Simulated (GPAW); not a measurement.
# TbAs (Fm-3m) in GPAW: single point with PBE

Aim: the single point of TbAs with PBE.

All numbers are computed with GPAW 26.7.0; they aren't measurements. Logs are shortened: lines on timing, memory, paths and dates and some standing lists are left out, and cuts for length are marked. The log counts tension as positive stress, the text compression.

**1. The undisturbed crystal**

The structure is cubic, space group Fm-3m (No. 225). The conventional cell has a = 5.824 Å, b = 5.824 Å, c = 5.824 Å, α = 90.00°, β = 90.00°, γ = 90.00°. Tb (site symmetry m-3m) is surrounded by 6 As at 2.91 Å. Around As (site symmetry m-3m) lie 6 Tb at 2.91 Å.

**2. Single point, PBE, collinear spin, ferromagnetic start (atoms moved at random, drawn with an rms of 0.05 Å)**

run.py reads:

```python
from ase.dft.bandgap import bandgap
from ase.io import read, write
from ase.units import GPa
from gpaw import GPAW, PW

atoms = read('TbAs.xyz')
atoms.set_initial_magnetic_moments([6.0, 0.0])

calc = GPAW(mode=PW(800),
            xc='PBE',
            kpts={'size': (8, 8, 8), 'gamma': True},
            occupations={'name': 'fermi-dirac', 'width': 0.05},
            nbands=25,
            convergence={'density': 1e-05, 'energy': 1e-05},
            maxiter=150,
            txt='gpaw.txt')
atoms.calc = calc
energy = atoms.get_potential_energy()
forces = atoms.get_forces()
stress = atoms.get_stress()
calc.write('gs.gpw')
write('result.traj', atoms)
print(f'Energy: {energy:.6f} eV')
print('Forces (eV/A):')
print(forces.round(4))
print('Stress (GPa):', (stress / GPa).round(3))
print('Moments:', calc.get_magnetic_moments().round(3))
print('Fermi level:', round(calc.get_fermi_level(), 4), 'eV')
print(f'Gap: {bandgap(calc)[0]:.4f} eV, direct: {bandgap(calc, direct=True)[0]:.4f} eV')
```

TbAs.xyz reads:

```xyz
2
Lattice="0.0000000000 2.9120000000 2.9120000000 2.9120000000 0.0000000000 2.9120000000 2.9120000000 2.9120000000 0.0000000000" Properties=species:S:1:pos:R:3 pbc="T T T"
Tb     2.9387408960      2.8651342720      2.9136161600
As    -0.0091786240     -0.0060889920      0.0151103680
```

Potentials or basis: GPAW PAW data sets (gpaw-data 1.2.1), pw.

The run is started by

```console
> OMP_NUM_THREADS=1 python run.py
```

gpaw.txt:

```text
__  _  _
 | _ |_)|_||  |
 |__||  | ||/\| - 26.7.0

Input parameters:
  mode=PW(ecut=800.0),
  convergence={'density': 1e-05, 'energy': 1e-05},
  kpts=MonkhorstPack(size=(8, 8, 8), gamma=True),
  maxiter=150,
  nbands=25,
  occupations=Occupations(name='fermi-dirac', width=0.05),
  xc=XC(name='PBE')

Diagonalizing LCAO Hamiltonian
Converting LCAO to pw mode

                Tb

       As

Atoms  # Å, Bohr magnetons
|   | symbol |         x |         y |        z |    initial magnetic moments |
|---|--------|-----------|-----------|----------|-----------------------------|
| 0 |     Tb |  2.938741 |  2.865134 | 2.913616 | ( 0.0000,  0.0000,  6.0000) |
| 1 |     As | -0.009179 | -0.006089 | 0.015110 | ( 0.0000,  0.0000,  0.0000) |

Unit cell  # Å
| periodic |        x |        y |        z |  lengths |    angles |
|----------|----------|----------|----------|----------|-----------|
|      yes | 0.000000 | 2.912000 | 2.912000 | 4.118190 | 60.000000 |
|      yes | 2.912000 | 0.000000 | 2.912000 | 4.118190 | 60.000000 |
|      yes | 2.912000 | 2.912000 | 0.000000 | 4.118190 | 60.000000 |

Number of symmetries: 1
Symmetry operations  # r_c * U_cc + t_c -> r_c
|   | kind |            matrix            |
|---|------|------------------------------|
| 0 |  E   |  1, 0, 0,  0, 1, 0,  0, 0, 1 |

BZ-sampling:
  Number of BZ points: 512
  Number of IBZ points: 260

  Monkhorst-Pack size: [8, 8, 8]
  Monkhorst-Pack shift: [0.0625, 0.0625, 0.0625]

K-points  # in reciprocal-cell coordinates
|     |                                coordinates |     weight |
|-----|--------------------------------------------|------------|
|   0 | (  0.00000000,   0.00000000,   0.00000000) | 0.00195312 |
|   1 | (  0.00000000,   0.00000000,   0.12500000) | 0.00390625 |
|   2 | (  0.00000000,   0.00000000,   0.25000000) | 0.00390625 |
|   3 | (  0.00000000,   0.00000000,   0.37500000) | 0.00390625 |
|   4 | (  0.00000000,   0.00000000,   0.50000000) | 0.00195312 |
|   5 | (  0.00000000,   0.12500000,  -0.37500000) | 0.00390625 |
|   6 | (  0.00000000,   0.12500000,  -0.25000000) | 0.00390625 |
|   7 | (  0.00000000,   0.12500000,  -0.12500000) | 0.00390625 |
|   8 | (  0.00000000,   0.12500000,   0.00000000) | 0.00390625 |
|   9 | (  0.00000000,   0.12500000,   0.12500000) | 0.00390625 |
| ... |                                            |            |
| 259 | (  0.50000000,   0.50000000,   0.50000000) | 0.00195312 |

Plane wave coefficients: 2637
Cutoff: 800.0 eV

Spin-components: 2 (collinear spins)
Bands:           25
Projectors:      13
Spin-degeneracy: 1
Datatype:        complex128

Density:
  Valence electrons: 24.0
  Components: 2
  Grid points: [27 27 27]
  Charge: 0.0  # |e|

Potential:
  Grid points: [27 27 27]

species:
  Tb:
    name:    Terbium
    Z:       65.0
    valence: 19
    core:    46
    charge:  0.0  # [|e|]
    compensation charges:
      type: gauss
      rc: 0.35  # [Å]
      lmax: 2
    cutoffs:
      filter: 1.17  # [Å]
      core: 1.82  # [Å]
    projectors
    | kind |    occ | energy [eV] | rcut [Å] |
    |------|--------|-------------|----------|
    |   5s |  2.000 |     -47.485 |    1.164 |
    |   6s |  2.000 |      -3.705 |    1.164 |
    |   5p |  6.000 |     -24.831 |    1.164 |
    |   6p |  0.000 |      -1.172 |    1.164 |
    |   5d |  0.000 |      -1.301 |    1.164 |
    |   4f |  9.000 |      -3.024 |    1.164 |
    |    d |        |      25.911 |    1.164 |
    |    f |        |      24.187 |    1.164 |

    Using partial waves for Tb as LCAO basis

  As:
    name:    Arsenic
    Z:       33.0
    valence: 5
    core:    28
    charge:  0.0  # [|e|]
    compensation charges:
      type: gauss
      rc: 0.33  # [Å]
      lmax: 2
    cutoffs:
      filter: 1.87  # [Å]
      core: 2.96  # [Å]
    projectors
    | kind |    occ | energy [eV] | rcut [Å] |
    |------|--------|-------------|----------|
    |   4s |  2.000 |     -14.487 |    1.058 |
    |   4p |  3.000 |      -5.196 |    1.058 |
    |    s |        |      12.725 |    1.058 |
    |    p |        |      22.016 |    1.058 |
    |    d |        |       0.000 |    1.058 |

    Using partial waves for As as LCAO basis

Reference energy: -380118.220217  # eV

eigensolver:
  PPCG
  Converge bands: occupied
  niter=2

density mixing:
  MSR1-Mixer
  Pratt-step length: 0.05
  Maximum mixing coefficient: 0.75
  Old densities: 10
  SVD Regularization: 0.005
  Good broyden scale: 1.0
  Trust region scale: 1.0
  Backstep threshold: 4.0
  History deletion threshold: 6.0
  Fourier metric: weight=20.0, sigma=0.015

occupation numbers:
  Fermi-Dirac:
    width: 0.0500  # eV

poisson solver:
  ecut: 6400.0  # eV

xc functional:
  name: PBE with 2 nearest neighbor stencil

convergence criteria:
- Maximum integral of absolute [dens]ity change: 1e-05 electrons / valence electron
- Maximum [total energy] change in last 3 cyles: 1e-05 eV / valence electron
- Maximum integral of absolute [eigenst]ate change: 4e-08 eV^2 / valence electron
maximum number of iterations: 150

SCF iterations
|iter     | |      energy | eigst |  dens |  magmom |
|---------|-|-------------|-------|-------|---------|
|iter:   1| |  -18.553594 | -0.12 |       |  +5.8319|
|iter:   2| |  -15.568682 | -0.85 | -0.34 |  +5.6460|
|iter:   3| |  -15.222404 | -2.59 | -0.86 |  +5.6756|
|iter:   4| |  -15.023306 | -2.41 | -0.94 |  +5.7153|
|iter:   5| |  -14.986979 | -2.67 | -1.06 |  +5.7632|
|iter:   6| |  -15.167650 | -1.88 | -1.22 |  +5.8862|
|iter:   7| |  -15.146249 | -3.77 | -1.31 |  +5.9663|
|iter:   8| |  -15.041838 | -2.76 | -1.40 |  +6.0307|
|iter:   9| |  -15.042248 | -4.61 | -2.46 |  +6.0197|
|iter:  10| |  -15.042892 | -5.26 | -2.54 |  +6.0026|
|iter:  11| |  -15.043293 | -5.58 | -2.74 |  +5.9902|
|iter:  12| |  -15.043345 | -6.37 | -3.12 |  +5.9874|
|iter:  13| |  -15.043459c| -6.54 | -3.35 |  +5.9849|
|iter:  14| |  -15.043555c| -6.35 | -3.40 |  +5.9819|
|iter:  15| |  -15.043611c| -7.21 | -3.91 |  +5.9821|
|iter:  16| |  -15.043642c| -7.41c| -4.12 |  +5.9827|
|iter:  17| |  -15.043654c| -8.13c| -4.06 |  +5.9828|
|iter:  18| |  -15.043665c| -7.94c| -4.57 |  +5.9830|
|iter:  19| |  -15.043671c| -8.25c| -4.83 |  +5.9832|
|iter:  20| |  -15.043673c| -8.08c| -4.93 |  +5.9832|
|iter:  21| |  -15.043675c| -8.06c| -5.15c|  +5.9832|

Converged in 21 steps
Energy contributions relative to reference atoms: (reference = -380118.220217)

Energy contributions:
  Kinetic:         -51.662689
  Coulomb:          44.277492
  Zero:              1.694674
  External:          0.000000
  Xc:               -9.294434
  Entropy:          -0.117433
  Spinorbit:         0.000000
  ----------------------------
  Free energy:     -15.102391
  Extrapolated:    -15.043675

dipole moment: (-0.070107, -0.194890, -19.049635)  # |e|*Ang

Total magnetic moment: (0.000000, 0.000000, 5.983234)

Local magnetic moments
|        x |        y |        z |
|----------|----------|----------|
| 0.000000 | 0.000000 | 5.828595 |  # Tb   0
| 0.000000 | 0.000000 | 0.001670 |  # As   1

Fermi level: 8.072
Eigenvalues  # (at kpt = [0.000, 0.000, 0.000])
| band index |      eig [eV] | occ [0-1] |      eig [eV] | occ [0-1] |
|------------|---------------|-----------|---------------|-----------|
|          0 |       -37.953 |     1.000 |       -35.333 |     1.000 |
|        ... |               |           |               |           |
|          3 |       -14.361 |     1.000 |       -12.482 |     1.000 |
|          4 |        -2.859 |     1.000 |        -2.772 |     1.000 |
|          5 |         3.593 |     1.000 |         7.485 |     1.000 |
|          6 |         3.594 |     1.000 |         7.486 |     1.000 |
|          7 |         3.594 |     1.000 |         7.486 |     1.000 |
|          8 |         3.747 |     1.000 |         8.068 |     0.518 |
|          9 |         3.748 |     1.000 |         8.222 |     0.047 |
|         10 |         3.748 |     1.000 |         8.222 |     0.047 |
|         11 |         3.767 |     1.000 |         8.222 |     0.047 |
|         12 |         8.760 |     0.000 |         9.493 |     0.000 |
|         13 |         8.773 |     0.000 |         9.510 |     0.000 |
|         14 |         8.785 |     0.000 |         9.533 |     0.000 |
|         15 |         9.544 |     0.000 |        10.016 |     0.000 |
|         16 |         9.579 |     0.000 |        10.059 |     0.000 |
|         17 |         9.605 |     0.000 |        10.088 |     0.000 |
|        ... |               |           |               |           |
|         24 |        22.548 |     0.000 |        23.196 |     0.000 |

No gap
No difference between direct/indirect transitions

Forces  # eV/Ang
|        x |        y |        z |
|----------|----------|----------|
| -0.18045 |  0.20517 |  0.06750 |  # Tb   0
|  0.18039 | -0.20510 | -0.06748 |  # As   1

Stress tensor  # eV/Ang^3
|         x |         y |         z |
|-----------|-----------|-----------|
| -0.008044 | -0.000318 | -0.000104 |
| -0.000318 | -0.008267 |  0.000119 |
| -0.000104 |  0.000119 | -0.007385 |

# Writing to gs.gpw (mode='')
```

stdout:

```text
Energy: -15.043675 eV
Forces (eV/A):
[[-0.1804  0.2052  0.0675]
 [ 0.1804 -0.2051 -0.0675]]
Stress (GPa): [-1.289 -1.324 -1.183  0.019 -0.017 -0.051]
Moments: [5.829e+00 2.000e-03]
Fermi level: 8.0717 eV
Gap: 0.0000 eV, direct: 0.0000 eV
```

Run time: 21 min. Hardware: 1 thread of Arm Neoverse V1, shared host; peak memory 0.93 GiB.

Results:

```yaml
Free_energy: -15.1024 eV
Pressure: 1.3 GPa
Largest_force: 0.281 eV/Å
Band_gap_on_the_k_mesh: none (metal or under the smearing width)
Net_moment: 5.98 μB per cell
Site_moments: Tb +5.83; As +0.00 μB
```

Forces on the atoms (eV/Å):
```
Tb  -0.180  0.205  0.067
As   0.180 -0.205 -0.067
```

Caveat: one-centre terms of the f shell are cut off; the magnetic or orbital state may not be the lowest; spin-orbit coupling is left out, which moves the levels of the heavy elements; without U or exact exchange the f levels are misplaced, which can close gaps and shift moments and volumes.
